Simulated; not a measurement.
Crystal: Tc.

```
Tc
1.0
     2.73936    0.00000    0.00000
    -1.36968    2.37235    0.00000
     0.00000    0.00000    8.76968
Tc
4
Direct
  0.66667 0.33333 0.75000
  0.00000 0.00000 0.50000
  0.33333 0.66667 0.25000
  0.00000 0.00000 0.00000
```

Base run:

```yaml
Program: an electronic-structure code
Functional: r2SCAN
Potentials_or_basis: all-electron LAPW, scalar-relativistic
Cutoff: 243 eV
Density_cutoff: 974 eV
Basis_error_allowed: 0.002 eV/atom
k_mesh: 11 × 11 × 3
Occupations: fermi-dirac, width 0.05 eV
Spin: no spin polarisation
```

Its results: pressure -0.8 GPa.

Question: The run is repeated on the same cell with these changes: functional from r2SCAN to LDA. What comes out?

Answer: Pressure -10.6 GPa.

Not every run made on this cell is shown here.

Of two timed runs behind this (inputs of 4 atoms), the shorter took 63 s of wall time and the longer 72 s, on 2 threads of Intel Xeon at 2.5 GHz (Skylake/Cascade Lake). The hosts were shared with other jobs. The program was a development build.
